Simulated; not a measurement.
# MnPt (P4/mmm): band structure with r2SCAN

Aim: the band structure of MnPt with r2SCAN.

Everything below comes from runs of the program. Logs are shortened: lines on timing, memory, paths and dates and some standing lists are left out, and cuts for length are marked.

## (1) Starting point

It takes space group P4/mmm (No. 123, tetragonal). Conventional cell: a = 2.830 Å, b = 2.830 Å, c = 3.660 Å, α = 90.00°, β = 90.00°, γ = 90.00°. Pt (site symmetry 4/mmm) is surrounded by 8 Mn at 2.71 Å and 4 Pt at 2.83 Å. Around Mn (site symmetry 4/mmm) lie 8 Pt at 2.71 Å and 4 Mn at 2.83 Å.

## (2) Band structure, r2SCAN, non-collinear spin, ferromagnetic start, spin-orbit coupling

input.yaml reads:

```yaml
crystal:
  lattice:
    - [2.83, 0.0, 0.0]
    - [0.0, 2.83, 0.0]
    - [0.0, 0.0, 3.66]
  atoms:
    - { symbol: Pt, position: [0.5, 0.5, 0.5] }
    - { symbol: Mn, position: [0.0, 0.0, 0.0], spin: 4.0, spin_axis: [0.0, 0.0, 4.0] }
hamiltonian:
  xc: r2scan
  pseudopotentials: { kind: paw_fr }
magnetization:
  noncollinear: true
  spin_orbit: true
kpoints:
  mp_grid: { grid: [7, 7, 5] }
  band_path:
    path:
      - [[0.0, 0.0, 0.0], [0.0, 0.5, 0.0], [0.5, 0.5, 0.0], [0.0, 0.0, 0.0], [0.0, 0.0, 0.5], [0.0, 0.5, 0.5], [0.5, 0.5, 0.5], [0.0, 0.0, 0.5]]
      - [[0.0, 0.5, 0.0], [0.0, 0.5, 0.5]]
      - [[0.5, 0.5, 0.0], [0.5, 0.5, 0.5]]
    npoints: 14
scf:
  occupations: { method: fermi_dirac, width: 0.05 }
  n_extra_bands: 6
output:
  forces: true
  stress: true
  eigenvalues: true
  fatbands: true
```

Potentials or basis: built-in PAW.

On the command line:

```console
$ dft run input.yaml --threads 2 --pin off --max-ram 5632MiB --backend cpu --events-out ev --progress --plain --runs-dir out
```

The program printed:

```text
Warning: RAYON_NUM_THREADS=2 ignored (pool sized by the plan → 2); use --threads N
scf.n_extra_bands = 6 over 33 filled bands (N_el = 33.0): the run solves 39 bands
Engine: dft, x86_64-unknown-linux-gnu
Pseudopotentials: kind: paw_fr
Pseudopotential: Pt, paw_fr, valence charge 18, recommended cutoff 500 eV (meta_gga), Pt.paw#standard-fr
Pseudopotential: Mn, paw_fr, valence charge 15, recommended cutoff 500 eV (meta_gga), Mn.paw#standard-fr
Functional definition: r2SCAN
  parameter k0 = 0.174
  parameter k1 = 0.065
  parameter a1 = 4.9479
  exchange = r2scan_x(k0 = k0, k1 = k1, a1 = a1)
  correlation = r2scan_c
Crystal: 2 atoms, lattice volume = 29.313 Å³
Basis set: ecut = 500 eV, 773 PW (Γ), exchange–correlation on 96×96×108 points (64 copies of the dense FFT grid, shifted against one another)
Bands: 39, of which v1, the nominal top of the filled ones, is band 33 counted from 1 (32 counted from 0)
Symmetry: 8 space group operations + 8 with time reversal
Magnetic group: BNS 123.345 (UNI 1005), of the structure as read, at distance tolerance 3.1e-5 Å
k-points: 30 of 245 (time reversal used)
Projection manifold: j_resolved (fully-relativistic pseudo-atomic orbitals)
Non-local potential: Pt, projectors of the file, l = 0: 3, l = 1: 4, l = 2: 4, l = 3: 2
Non-local potential: Mn, projectors of the file, l = 0: 3, l = 1: 4, l = 2: 6, l = 3: 2
PAW form: soft (Blöchl's): semilocal exchange-correlation on the pseudo side does not see the compensation charge
PAW frozen core: Pt, regenerated for the run's functional (the file was generated under x = pbe(κ = 0.804, μ = 0.2195149727645171), c = pbe(β = 0.06672455060314922))
PAW frozen core: Mn, regenerated for the run's functional (the file was generated under x = pbe(κ = 0.804, μ = 0.2195149727645171), c = pbe(β = 0.06672455060314922))
PAW one-centre angular grid: Pt, 590 points (default); XC on 160 Gauss nodes
PAW one-centre angular grid: Mn, 590 points (default); XC on 224 Gauss nodes
Initial density: superposition of atomic densities (chi_scale 0.1, normalization cell)
Starting moments: Σ|m| = 4 μB on 1 of 2 sites
Initial wavefunctions: pseudopotential atomic-orbital guess
Functional: x = r2scan, c = r2scan; τ floored in thin density (d = 2e-4 eV/Å³)
SCF iter   1: F=—  HF=-16416.088361 eV  |F-HF|=—  |Δ(HF+E_count)|=         —  Δρ=1.32e-1  dr2=7.66e0  dr2_τ=1.04e-1  dr2_m=8.58e-2  ethr=3.10e-3  |M|=3.88e0 ∫|m|=3.92e0 μB  |m|>n=0.0e0 m-floor=0.0e0 τ_xc=0.0e0  β_m=1.00  ⟨swp⟩=7.6  Hψ=5471  notcnv=0
preconditioner: auto → none  [metal: Δε(μ)=0.035 eV  Ē_g=5.210 eV  σ=0.050 eV  W_gap=0.17  n_scr=6 (ndim 8)  ℏωp=28.3 eV  f_vac=0.000  D(μ)=2.45/eV (n_scr^D=28)  sad-step TF]
SCF iter   2: F=—  HF=-16415.843097 eV  |F-HF|=—  |Δ(HF+E_count)|=   2.45e-1  Δρ=4.53e-2  dr2=4.11e-1  dr2_τ=4.25e-2  dr2_m=1.38e-1  ethr=3.10e-3  |M|=4.20e0 ∫|m|=4.31e0 μB  |m|>n=0.0e0 m-floor=0.0e0 τ_xc=4.2e-3  β_m=1.00  ⟨swp⟩=2.5  Hψ=2128  notcnv=0  defer=7  κ⁻¹=1.0e0(r=1)
SCF iter   3: F=—  HF=-16415.748595 eV  |F-HF|=—  |Δ(HF+E_count)|=   9.45e-2  Δρ=1.68e-2  dr2=4.48e-2  dr2_τ=4.07e-3  dr2_m=1.09e-2  ethr=1.25e-3  |M|=4.28e0 ∫|m|=4.44e0 μB  |m|>n=0.0e0 m-floor=0.0e0 τ_xc=9.0e-3  β_m=1.00  ⟨swp⟩=2.1  Hψ=2236  notcnv=0  defer=7  κ⁻¹=3.1e-2(r=2)
SCF iter   4: F=—  HF=-16415.853839 eV  |F-HF|=—  |Δ(HF+E_count)|=   1.05e-1  Δρ=9.47e-3  dr2=8.40e-3  dr2_τ=8.76e-4  dr2_m=2.30e-3  ethr=1.36e-4  |M|=4.33e0 ∫|m|=4.50e0 μB  |m|>n=0.0e0 m-floor=0.0e0 τ_xc=1.1e-2  β_m=1.20  ⟨swp⟩=2.0  Hψ=1955  notcnv=0  defer=17
Mixer restart at iter 4: flushing history
spin-set hold released at iteration 4 (site moments contracting): the magnetisation degrees of freedom join the quasi-Newton model from the next iteration; the mixer history was flushed
SCF iter   5: F=—  HF=-16415.921609 eV  |F-HF|=—  |Δ(HF+E_count)|=   6.78e-2  Δρ=6.69e-3  dr2=4.86e-3  dr2_τ=2.26e-4  dr2_m=1.47e-4  ethr=2.55e-5  |M|=4.35e0 ∫|m|=4.53e0 μB  |m|>n=0.0e0 m-floor=0.0e0 τ_xc=1.2e-2  β_m=1.20  ⟨swp⟩=2.1  Hψ=2255  notcnv=0  defer=18  κ⁻¹=1.0e0(r=1)
SCF iter   6: F=—  HF=-16415.991309 eV  |F-HF|=—  |Δ(HF+E_count)|=   6.97e-2  Δρ=4.36e-3  dr2=2.17e-3  dr2_τ=5.77e-5  dr2_m=1.67e-4  ethr=1.47e-5  |M|=4.37e0 ∫|m|=4.55e0 μB  |m|>n=0.0e0 m-floor=0.0e0 τ_xc=1.4e-2  β_m=1.20  ⟨swp⟩=2.0  Hψ=2253  notcnv=0  defer=19  κ⁻¹=8.0e-1(r=2)
SCF iter   7: F=—  HF=-16416.020092 eV  |F-HF|=—  |Δ(HF+E_count)|=   2.88e-2  Δρ=1.60e-3  dr2=4.25e-4  dr2_τ=1.63e-5  dr2_m=1.87e-5  ethr=6.59e-6  |M|=4.38e0 ∫|m|=4.57e0 μB  |m|>n=0.0e0 m-floor=0.0e0 τ_xc=1.5e-2  β_m=1.20  ⟨swp⟩=2.0  Hψ=2235  notcnv=0  defer=19  κ⁻¹=9.5e-2(r=3)
SCF iter   8: F=—  HF=-16416.026698 eV  |F-HF|=—  |Δ(HF+E_count)|=   6.61e-3  Δρ=5.72e-4  dr2=4.98e-5  dr2_τ=1.84e-6  dr2_m=4.35e-6  ethr=1.29e-6  |M|=4.39e0 ∫|m|=4.58e0 μB  |m|>n=0.0e0 m-floor=0.0e0 τ_xc=1.5e-2  β_m=1.20  ⟨swp⟩=2.0  Hψ=2122  notcnv=0  defer=19  κ⁻¹=1.1e-2(r=4)
SCF iter   9: F=—  HF=-16416.026809 eV  |F-HF|=—  |Δ(HF+E_count)|=   1.12e-4  Δρ=2.66e-4  dr2=1.16e-5  dr2_τ=2.28e-7  dr2_m=4.19e-6  ethr=1.51e-7  |M|=4.39e0 ∫|m|=4.58e0 μB  |m|>n=0.0e0 m-floor=0.0e0 τ_xc=1.5e-2  β_m=1.20  ⟨swp⟩=2.0  Hψ=2130  notcnv=0  defer=19  κ⁻¹=1.7e-3(r=5)
SCF iter  10: F=—  HF=-16416.026837 eV  |F-HF|=—  |Δ(HF+E_count)|=   2.72e-5  Δρ=1.38e-4  dr2=1.94e-6  dr2_τ=6.81e-8  dr2_m=5.23e-7  ethr=3.52e-8  |M|=4.39e0 ∫|m|=4.58e0 μB  |m|>n=0.0e0 m-floor=0.0e0 τ_xc=1.5e-2  β_m=1.20  ⟨swp⟩=2.0  Hψ=2082  notcnv=0  defer=19  κ⁻¹=7.0e-4(r=6)
SCF iter  11: F=—  HF=-16416.026849 eV  |F-HF|=—  |Δ(HF+E_count)|=   1.19e-5  Δρ=5.27e-5  dr2=3.29e-7  dr2_τ=1.11e-8  dr2_m=8.30e-8  ethr=5.88e-9  |M|=4.39e0 ∫|m|=4.58e0 μB  |m|>n=0.0e0 m-floor=0.0e0 τ_xc=1.5e-2  β_m=1.20  ⟨swp⟩=2.0  Hψ=2088  notcnv=0  defer=19  κ⁻¹=3.8e-5(r=7)
SCF iter  12: F=—  HF=-16416.026851 eV  |F-HF|=—  |Δ(HF+E_count)|=   2.40e-6  Δρ=2.51e-5  dr2=7.14e-8  dr2_τ=2.05e-9  dr2_m=3.55e-8  ethr=3.03e-10  |M|=4.39e0 ∫|m|=4.58e0 μB  |m|>n=0.0e0 m-floor=0.0e0 τ_xc=1.5e-2  β_m=1.20  ⟨swp⟩=8.1  Hψ=5668  notcnv=0  κ⁻¹=5.0e-6(r=8)
SCF iter  13: F=-16416.026852 eV  HF=-16416.026852 eV  |F-HF|=9.45e-8  |Δ(HF+E_count)|=   8.89e-7  Δρ=5.56e-6  dr2=6.00e-9  dr2_τ=1.03e-10  dr2_m=1.31e-9  ethr=2.16e-10  |M|=4.39e0 ∫|m|=4.58e0 μB  |m|>n=0.0e0 m-floor=0.0e0 τ_xc=1.5e-2  ⟨swp⟩=5.5  Hψ=4967  notcnv=0
SCF 1 converged in 13 iterations: F = -16416.026852 eV  dr2 = 6.00e-9
NSCF: frozen V_eff on 129 k-points
SCF converged after 13 iterations
Stability not checked: this state was not tested for a lower state beside it, because the mixer in use, unlike msr1, does not test its closes by its own steps (another_mixer; see scf.mixing.algorithm and scf.lower_state_search)
Magnetization: |M| = 4.3939 μB,  M = (+0.0000, +0.0000, +4.3939) μB
Absolute magnetization: 4.5827 μB (∫|m|, with the PAW one-centre terms)
  site 0: m = (-0.0000, +0.0000, +0.3376) μB, |m| = 0.3376 μB  (R = 1.12 Å)
  site 1: m = (+0.0000, +0.0000, +4.0300) μB, |m| = 4.0300 μB  (R = 1.12 Å)
Free energy (F): -16416.026852 eV
Harris-Foulkes:  -16416.026852 eV  (|F-HF|=9.45e-8)
Internal energy: -16416.016640 eV  (E = F + TS)
E sigma→0 (E₀):  -16416.021746 eV
Entropy (-TS):   -0.010212 eV (-5.106 meV/atom)
Fermi energy:    19.182877 eV
--- Per-component energies (eV) ---
  E_band       = -412.196351
  E_kinetic    = 939.521512
  E_local      = -3345.279184  (includes V_loc(G=0)·N_el)
  E_nonlocal   = 439.950941
  E_hartree    = 1317.174817
  E_xc         = -359.767540
  E_vxc        = -499.417803  (∫ρ·V_xc dr)
  E_paw        = -10760.540138  (= ΣΔE_a)
  E_vpaw       = -614.308556  (= ΣTr[D̂ρ^β])
  E_aug_tail   = 0.000132  (compensation charges beyond the density's cutoff)
  E_vtau       = 32.988723  (kinetic-family band-sum trace: ∫τ·v_τ [+ j·A + Jᵃ·Aᵃ] dr)
  E_ewald      = -4646.545741
  E_core_change = -0.531441  (= ΣΔE_core)
  E_smearing   = -0.010212  (= −TS)
  E_closure    = 0.000000  (closes the sum)
  Σ components = -16416.026852   (vs F -16416.026852, Δ=0.00e0)
--- Forces (eV/Å), atoms counted from 1 ---
  atom   1  Pt    -0.00000000     0.00000000     0.00000000
  atom   2  Mn     0.00000000    -0.00000000     0.00000000
  max |Σ_I F_I| component: 8.67e-18 eV/Å
--- Stress (GPa, compression-positive) ---
        6.560523       0.000000       0.000000
        0.000000       6.560523       0.000000
        0.000000       0.000000      -1.440533
  P = ⅓ Tr σ = 3.8935 GPa (38.935 kbar)
--- Band table (eV; the first three rows and the last of 30) ---
  k-point 0: bands = ["-81.0232", "-80.7334", "-65.4269", "-59.7521", "-45.5084", "-45.3908", "-33.3540", "-32.9760", "-32.4586", "-30.7603", "-30.7091", "-30.6247", "-30.3766", "-27.5600", "-27.1853", "-26.7956", "9.7125", "9.7880", "12.8480", "13.0437", "13.6865", "13.7946", "15.5625", "15.7824", "16.0379", "16.5660", "16.8942", "17.3106", "17.6754", "18.2001", "18.6910", "18.7727", "19.2111", "20.7178", "21.8856", "22.2612", "22.5330", "22.8081", "22.8140"]
  k-point 1: bands = ["-81.0231", "-80.7334", "-65.4269", "-59.7521", "-45.5086", "-45.3910", "-33.3540", "-32.9744", "-32.4565", "-30.7625", "-30.7159", "-30.6252", "-30.3752", "-27.5611", "-27.1928", "-26.7971", "10.2545", "10.3206", "13.0731", "13.2377", "13.8780", "13.9042", "15.7501", "15.8012", "15.9806", "16.5497", "16.9670", "17.3439", "17.5096", "18.1492", "18.1616", "18.6560", "18.8191", "20.1342", "20.3275", "20.4200", "22.1326", "22.3350", "22.4707"]
  k-point 2: bands = ["-81.0230", "-80.7332", "-65.4269", "-59.7521", "-45.5090", "-45.3914", "-33.3539", "-32.9717", "-32.4530", "-30.7661", "-30.7269", "-30.6260", "-30.3729", "-27.5629", "-27.2052", "-26.7997", "11.5064", "11.5337", "13.4338", "13.6745", "14.0979", "14.2749", "15.2665", "16.1824", "16.3381", "16.5578", "16.9861", "17.0724", "17.1879", "17.3626", "17.4886", "17.6686", "17.9485", "18.4456", "18.5750", "19.9299", "21.6527", "21.7836", "21.8238"]
  k-point 29: bands = ["-81.0049", "-80.7143", "-65.4093", "-59.7317", "-45.5672", "-45.4492", "-33.4379", "-32.9543", "-32.5428", "-31.0050", "-30.7773", "-30.6652", "-30.6256", "-27.6610", "-27.1805", "-26.9062", "13.5025", "13.6856", "14.0118", "14.2861", "14.4866", "14.8326", "14.8801", "15.6003", "15.8635", "16.8213", "17.0410", "17.6447", "17.7112", "18.1993", "18.7713", "19.0432", "19.1769", "20.5334", "22.4724", "23.2877", "23.3619", "25.3151", "25.6747"]
```

It took 50 s on 2 threads of Intel Xeon Platinum 8259CL at 2.50GHz (Skylake/Cascade Lake), shared host; peak memory 0.63 GiB.

Results:

```
Free energy            : -16416.0269 eV
Pressure               : 3.9 GPa
Band gap on the k mesh : none (metal or under the smearing width)
Net moment             : 4.39 μB per cell
Absolute moment        : 4.58 μB per cell
```

Levels at the corners of the path, in eV from the Fermi level:
```
point  band 29  band 30  band 31  band 32  band 33  band 34  band 35  band 36  band 37  band 38
    Γ    -1.51    -0.98    -0.49    -0.41     0.03     1.53     2.70     3.08     3.35     3.63
    X    -2.47    -2.15    -1.53    -1.32    -0.12     0.54     1.09     1.62     2.24     2.25
    M    -0.19     0.24     0.78     0.99     1.02     1.60     1.97     2.22     3.70     3.83
    Γ    -1.51    -0.98    -0.49    -0.41     0.03     1.53     2.70     3.08     3.35     3.63
    Z    -2.05    -1.90    -1.87    -1.72    -1.63    -0.78    -0.61     0.66     2.36     2.49
    R    -0.89    -0.80    -0.79    -0.28    -0.26    -0.02     0.02     1.55     1.88     3.44
    A    -1.21    -1.11    -0.56    -0.01     0.23     0.97     3.24     4.32     6.21     7.47
    Z    -2.05    -1.90    -1.87    -1.72    -1.63    -0.78    -0.61     0.66     2.36     2.49
    X    -2.47    -2.15    -1.53    -1.32    -0.12     0.54     1.09     1.62     2.24     2.25
    R    -0.89    -0.80    -0.79    -0.28    -0.26    -0.02     0.02     1.55     1.88     3.44
    M    -0.19     0.24     0.78     0.99     1.02     1.60     1.97     2.22     3.70     3.83
    A    -1.21    -1.11    -0.56    -0.01     0.23     0.97     3.24     4.32     6.21     7.47
```

Moments on the atoms (μB; x, y, z):
```
Pt  0.00 0.00 0.33
Mn  0.00 0.00 3.78
```

Caveat: the magnetic or orbital state may not be the lowest; the PAW data sets come from PBE, with cores solved anew for the run's functional, which leaves a small shift of forces and pressure.
